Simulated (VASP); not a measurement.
# KNbO3 (Pm-3m) in VASP: notebook

One crystal, KNbO3, is run at these levels: LDA, RPBE; tasks: single point, relaxation of the atoms.

All numbers are computed with VASP 6.6.1; they aren't measurements. Logs are shortened: lines on timing, memory, paths and dates and some standing lists are left out, and cuts for length are marked.

## (1) The crystal as given

Symmetry: Pm-3m, No. 221, cubic system. The conventional cell has a = 4.029 Å, b = 4.029 Å, c = 4.029 Å, α = 90.00°, β = 90.00°, γ = 90.00°. Around Nb (site symmetry m-3m) lie 6 O at 2.01 Å. Around K (site symmetry m-3m) lie 12 O at 2.85 Å. Around O (site symmetry 4/mmm) lie 2 Nb at 2.01 Å.

Measurements of this composition are mostly on another form, of space group No. 38.

## (2) Single point, LDA

Input file INCAR:

```
PREC = Accurate
ENCUT = 520
EDIFF = 1E-7
ISMEAR = 0
SIGMA = 0.02
LREAL = False
LASPH = True
NELM = 100
ALGO = Normal
ISIF = 2
LWAVE = False
LCHARG = False
GGA = CA
```

Input file KPOINTS:

```
Automatic mesh
0
Gamma
  7 7 7
```

Input file POSCAR:

```
KNbO3
4.0292
    0.999995726199      0.000000000000      0.000000000000
    0.000000000000      0.999995726199      0.000000000000
    0.000000000000      0.000000000000      0.999995726199
Nb K O
1 1 3
Direct
    0.5000000000      0.5000000000      0.5000000000
    0.0000000000      0.0000000000      0.0000000000
    0.5000000000      0.5000000000      0.0000000000
    0.5000000000      0.0000000000      0.5000000000
    0.0000000000      0.5000000000      0.5000000000
```

Potentials or basis: VASP PAW LDA potentials, release 54 (Nb_sv, K_sv, O).

Launch:

```sh
$ cat potpaw_LDA.54/Nb_sv/POTCAR potpaw_LDA.54/K_sv/POTCAR potpaw_LDA.54/O/POTCAR > POTCAR
$ mpirun -np 1 vasp_std > vasp.out
```

OUTCAR:

```text
PREC = Accurate
   ENCUT = 520
   EDIFF = 1E-7
   ISMEAR = 0
   LREAL = False
   LASPH = True
   NELM = 100
   ISIF = 2
   GGA = CA

 ion  position               nearest neighbor table
   1  0.500  0.500  0.500-   3 2.01   4 2.01   5 2.01   3 2.01   4 2.01   5 2.01
   2  0.000  0.000  0.000-   3 2.85   4 2.85   5 2.85   4 2.85   5 2.85   3 2.85   5 2.85   5 2.85
                             3 2.85   4 2.85   4 2.85   3 2.85
   3  0.500  0.500  0.000-   1 2.01   1 2.01   2 2.85   2 2.85   2 2.85   2 2.85
   4  0.500  0.000  0.500-   1 2.01   1 2.01   2 2.85   2 2.85   2 2.85   2 2.85
   5  0.000  0.500  0.500-   1 2.01   1 2.01   2 2.85   2 2.85   2 2.85   2 2.85

  LATTYP: Found a simple cubic cell.
 ALAT       =     4.0291827800

  Lattice vectors:

 A1 = (   4.0291827800,   0.0000000000,   0.0000000000)
 A2 = (   0.0000000000,   4.0291827800,   0.0000000000)
 A3 = (   0.0000000000,   0.0000000000,   4.0291827800)

Analysis of symmetry for initial positions (statically):
=====================================================================
 Subroutine PRICEL returns:
 Original cell was already a primitive cell.

 Routine SETGRP: Setting up the symmetry group for a
 simple cubic supercell.

 Subroutine GETGRP returns: Found 48 space group operations
 (whereof 48 operations were pure point group operations)
 out of a pool of 48 trial point group operations.

The static configuration has the point symmetry O_h .

Analysis of symmetry for dynamics (positions and initial velocities):
=====================================================================
 Subroutine PRICEL returns:
 Original cell was already a primitive cell.

 Routine SETGRP: Setting up the symmetry group for a
 simple cubic supercell.

 Subroutine GETGRP returns: Found 48 space group operations
 (whereof 48 operations were pure point group operations)
 out of a pool of 48 trial point group operations.

The dynamic configuration has the point symmetry O_h .

 Subroutine INISYM returns: Found 48 space group operations
 (whereof 48 operations are pure point group operations),
 and found     1 'primitive' translations

----------------------------------------------------------------------------------------

                                     Primitive cell

[... 90 lines left out ...]
   NELM   =    100;   NELMIN=  2; NELMDL= -5     # of ELM steps
   EDIFF  = 0.1E-06   stopping-criterion for ELM
   LREAL  =      F    real-space projection
   EDIFFG = 0.1E-05   stopping-criterion for IOM
   NSW    =      0    number of steps for IOM
   IBRION =     -1    ionic relax: 0-MD 1-quasi-New 2-CG
   NFREE  =      0    steps in history (QN), initial steepest desc. (CG)
   ISIF   =      2    stress and relaxation
   ISYM   =      2    0-nonsym 1-usesym 2-fastsym
   POTIM  = 0.5000    time-step for ionic-motion
   TEBEG  =    0.0;   TEEND  =   0.0 temperature during run
   PSTRESS=    0.0 pullay stress
   NELECT =      40.0000    total number of electrons
   NUPDOWN=      -1.0000    fix difference up-down
   EMIN   =  10.00;   EMAX   =-10.00  energy-range for DOS
   EFERMI =   0.00;   METHOD = LEGACY
   ISMEAR =     0;   SIGMA  =   0.02  broadening in eV -4-tet -1-fermi 0-gaus
   EFERMI_NEDOS =   21; number of points for ismear=-14 and -15
   IALGO  =     38    algorithm
   IMIX   =      4    mixing-type and parameters
     AMIX     =   0.40;   BMIX     =  1.00
     AMIX_MAG =   1.60;   BMIX_MAG =  1.00
  volume/ion in A,a.u.               =      13.08        88.28
  Fermi-wavevector in a.u.,A,eV,Ry     =   1.389562  2.625891 26.271244  1.930882
  Thomas-Fermi vector in A             =   2.513581
   LORBIT       =      0    0 simple, 1 ext, 2 COOP (PROOUT), +10 PAW based schemes
   GGA     = CA    functional components
   LHFCALC =     F    Hartree Fock is set to
   AEXX    =    0.0000 exact exchange contribution
   IVDW    =     0    specifies the selected vdW correction
   LEPSILON=     F    determine dielectric tensor
   LRPA    =     F    only Hartree local field effects (RPA)
 non-spin polarized calculation
 Gauss-broadening in eV      SIGMA  =   0.02
  energy-cutoff  :      520.00
  volume of cell :       65.41
 maximum number of plane-waves:      1791
 NGX is ok and might be reduce to    30
   NGX = 15   NGY = 15   NGZ = 15

 number of electron      39.9999979 magnetization

 Free energy of the ion-electron system (eV)
  ---------------------------------------------------
  ext. energy  EPLUGINS =         0.00000000
  ---------------------------------------------------
  free energy    TOTEN  =       -42.75132381 eV

  energy without entropy =      -42.75132381  energy(sigma->0) =      -42.75132381

 E-fermi :   2.8760     XC(G=0): -11.2567

 val. band max:        2.7729999280   @ k =   0.4286   0.4286   0.4286
 cond. band min:       4.2482839037   @ k =   0.0000   0.0000   0.0000
 fundamental gap:      1.4752839757
 Fermi energy:         2.8760008405

 k-point     1 :       0.0000    0.0000    0.0000
  band No.  band energies     occupation
      1     -51.8169      2.00000
      2     -28.0431      2.00000
      3     -28.0431      2.00000
      4     -28.0431      2.00000
      5     -24.0677      2.00000
      6     -13.9936      2.00000
[... 529 lines left out ...]
     23       7.8546      0.00000
     24      11.6933      0.00000

------------------------ aborting loop because EDIFF is reached ----------------------------------------

  FORCE on cell =-STRESS in cart. coord.  units (eV):
  Direction    XX          YY          ZZ          XY          YZ          ZX
  --------------------------------------------------------------------------------------
  -------------------------------------------------------------------------------------
  Total       -4.0794191     -4.0794191     -4.0794191     -0.0000000     -0.0000000     -0.0000000
  in kB      -99.9212833    -99.9212833    -99.9212833     -0.0000000     -0.0000000     -0.0000000
  external PRESSURE =     -99.9212833 kB  Pullay stress =       0.0000000 kB

 VOLUME and BASIS-vectors are now :
 -----------------------------------------------------------------------------
  energy-cutoff  :      520.00
  volume of cell :       65.41
      direct lattice vectors                 reciprocal lattice vectors
     4.029182780  0.000000000  0.000000000     0.248189287  0.000000000  0.000000000
     0.000000000  4.029182780  0.000000000     0.000000000  0.248189287  0.000000000
     0.000000000  0.000000000  4.029182780     0.000000000  0.000000000  0.248189287

 POSITION                                       TOTAL-FORCE (eV/Angst)
 -----------------------------------------------------------------------------------
      2.01459      2.01459      2.01459         0.000000      0.000000      0.000000
      0.00000      0.00000      0.00000         0.000000      0.000000      0.000000
      2.01459      2.01459      0.00000         0.000000      0.000000      0.000000
      2.01459      0.00000      2.01459         0.000000      0.000000      0.000000
      0.00000      2.01459      2.01459         0.000000      0.000000      0.000000
 -----------------------------------------------------------------------------------
    total drift:                                0.000000      0.000000     -0.000000

  FREE ENERGIE OF THE ION-ELECTRON SYSTEM (eV)
  ---------------------------------------------------
  free  energy   TOTEN  =       -42.7513238099 eV

  energy  without entropy=      -42.7513238099  energy(sigma->0) =      -42.75132381
```

Wall time 16 s (1 thread of Intel Xeon 6975P-C (Granite Rapids), shared host); peak memory 0.16 GiB.

Results:

- Free energy: -42.7513 eV
- Pressure: -10.0 GPa
- Band gap on the k mesh: 1.48 eV, indirect (least direct gap 2.09 eV)

Caveat: an odd mesh through Γ misses points on the zone boundary, where band edges often lie.

## (3) Single point, LDA

Input file run.py:

```python
from ase.calculators.vasp import Vasp
from ase.dft.bandgap import bandgap
from ase.io import read

atoms = read('KNbO3.xyz')
calc = Vasp(
    directory='calc',
    xc='lda',
    pp='LDA',
    setups='recommended',
    pp_version='54',
    prec='Accurate',
    encut=520,
    ediff=1e-06,
    ismear=0,
    sigma=0.02,
    lreal=False,
    lasph=True,
    nelm=60,
    algo='Normal',
    isif=2,
    lwave=False,
    lcharg=False,
    kpts=[7, 7, 7],
    gamma=True,
)
atoms.calc = calc

print('energy (eV):', atoms.get_potential_energy())
print('free energy (eV):', atoms.get_potential_energy(force_consistent=True))
print('forces (eV/A):')
print(atoms.get_forces())
print('stress (eV/A^3, Voigt):', atoms.get_stress())
print('Fermi level (eV):', calc.get_fermi_level())
gap, top, bottom = bandgap(calc)
print('band gap (eV):', gap, 'from (spin, k, band)', top, 'to', bottom)
```

Input file KNbO3.xyz:

```xyz
5
Lattice="4.0291827800 0.0000000000 0.0000000000 0.0000000000 4.0291827800 0.0000000000 0.0000000000 0.0000000000 4.0291827800" Properties=species:S:1:pos:R:3 pbc="T T T"
Nb     2.0145913900      2.0145913900      2.0145913900
K      0.0000000000      0.0000000000      0.0000000000
O      2.0145913900      2.0145913900      0.0000000000
O      2.0145913900      0.0000000000      2.0145913900
O      0.0000000000      2.0145913900      2.0145913900
```

Potentials or basis: VASP PAW LDA potentials, release 54 (Nb_sv, K_sv, O).

Launch:

```sh
$ python run.py
```

Wall time 17 s (1 thread of Intel Xeon 6975P-C (Granite Rapids), shared host); peak memory 0.17 GiB.

The run converged. Its results:

```yaml
Free_energy: -42.7513 eV
Pressure: -10.0 GPa
Band_gap_on_the_k_mesh: 1.48 eV, indirect (least direct gap 2.09 eV)
```

Levels at points of the mesh, in eV from the valence-band top:
```tsv
k point	band 18	band 19	band 20	band 21	band 22	band 23
(0.00, 0.00, 0.00)	-0.61	-0.61	-0.61	1.48	1.48	1.48
```

Caveat: an odd mesh through Γ misses points on the zone boundary, where band edges often lie. Expect the measured gap to be larger: semilocal functionals such as LDA lack the derivative discontinuity.

## (4) Relaxation of the atoms, RPBE (volume scaled by 1.08)

Input file run.py:

```python
from ase.calculators.vasp import Vasp
from ase.optimize import BFGS
from ase.spacegroup import crystal

atoms = crystal(
    ['Nb', 'K', 'O'],
    basis=[[0.5, 0.5, 0.5], [0.0, 0.0, 0.0], [0.5, 0.5, 0.0]],
    spacegroup=221,
    setting=1,
    cellpar=[4.13388338, 4.13388338, 4.13388338, 90.0, 90.0, 90.0],
    primitive_cell=True,
)
calc = Vasp(
    directory='calc',
    xc='rpbe',
    pp='PBE',
    setups='minimal',
    prec='Accurate',
    encut=500,
    ediff=1e-06,
    ismear=0,
    sigma=0.05,
    lreal=False,
    lasph=True,
    nelm=60,
    algo='Normal',
    isif=2,
    lwave=True,
    lcharg=False,
    kpts=[7, 7, 7],
    gamma=True,
)
atoms.calc = calc
opt = BFGS(atoms, trajectory='relax.traj')
converged = opt.run(fmax=0.005, steps=40)
print('converged:', converged)

print('energy (eV):', atoms.get_potential_energy())
print('free energy (eV):', atoms.get_potential_energy(force_consistent=True))
print('forces (eV/A):')
print(atoms.get_forces())
print('stress (eV/A^3, Voigt):', atoms.get_stress())
print('Fermi level (eV):', calc.get_fermi_level())
print('cell (A, degrees):', atoms.cell.cellpar())
print('volume (A^3):', atoms.get_volume())
print('scaled positions:')
print(atoms.get_scaled_positions())
```

Potentials or basis: VASP PAW PBE potentials, release 64 (Nb_pv, K_pv, O).

Launch:

```sh
$ python run.py
```

Run time: 17 s. Hardware: 1 thread of Intel Xeon 6975P-C (Granite Rapids), shared host; peak memory 0.18 GiB.

The run converged. Its results:

```
Free energy             : -36.1018 eV
Pressure after relaxing : -4.3 GPa
Band gap on the k mesh  : 1.38 eV, indirect (least direct gap 1.90 eV)
```

Final structure:
```cif
data_structure
_symmetry_space_group_name_H-M 'P 1'
_symmetry_Int_Tables_number 1
_cell_length_a 4.1339
_cell_length_b 4.1339
_cell_length_c 4.1339
_cell_angle_alpha 90.000
_cell_angle_beta 90.000
_cell_angle_gamma 90.000
_cell_volume 70.64
loop_
_atom_site_label
_atom_site_type_symbol
_atom_site_fract_x
_atom_site_fract_y
_atom_site_fract_z
_atom_site_occupancy
Nb1 Nb 0.50000 0.50000 0.50000 1
K1 K 0.00000 0.00000 0.00000 1
O1 O 0.50000 0.50000 0.00000 1
O2 O 0.00000 0.50000 0.50000 1
O3 O 0.50000 0.00000 0.50000 1
```

Levels at points of the mesh, in eV from the valence-band top:
| k point | band 16 | band 17 | band 18 | band 19 | band 20 | band 21 |
| --- | --- | --- | --- | --- | --- | --- |
| (0.00, 0.00, 0.00) | -0.52 | -0.52 | -0.52 | 1.38 | 1.38 | 1.38 |

Caveat: the relaxation stopped at its first step, so nothing moved; the PAW data sets were made with another functional, which shifts forces and pressure a little; an odd mesh through Γ misses points on the zone boundary, where band edges often lie.

## (5) The reference run

An earlier run on the cell as given: functional PBE; potentials or basis VASP PAW PBE potentials, release 64 (Nb_sv, K_sv, O); cutoff 520 eV; k mesh 7 × 7 × 7; occupations fermi-dirac, width 0.05 eV; no spin polarisation.

- Pressure: -0.5 GPa
- Band gap on the k mesh: 1.56 eV, indirect (least direct gap 2.17 eV)

## (6) The runs side by side

| task | level | potentials or basis | cell | cutoff (eV) | smearing | optimiser | gap on the mesh (eV) | pressure (GPa) |
| --- | --- | --- | --- | --- | --- | --- | --- | --- |
| single point | LDA | VASP PAW LDA potentials, release 54 (Nb_sv, K_sv, O) | as given | 520 | gaussian 0.02 eV | - | 1.48 | -10.0 |
| relaxation of the atoms | RPBE | VASP PAW PBE potentials, release 64 (Nb_pv, K_pv, O) | atoms relaxed from: volume scaled by 1.08 | 500 | gaussian 0.05 eV | BFGS | 1.38 | -4.3 |
| single point | PBE | VASP PAW PBE potentials, release 64 (Nb_sv, K_sv, O) | as given | 520 | fermi-dirac 0.05 eV | - | 1.56 | -0.5 |

Alike in all rows: no spin polarisation; k mesh 7 × 7 × 7.

Caveats: an odd mesh through Γ misses points on the zone boundary, where band edges often lie; the relaxation stopped at its first step, so nothing moved (some runs); the PAW data sets were made with another functional, which shifts forces and pressure a little (some runs).

Absolute energies hang on the potentials; compare differences alone.
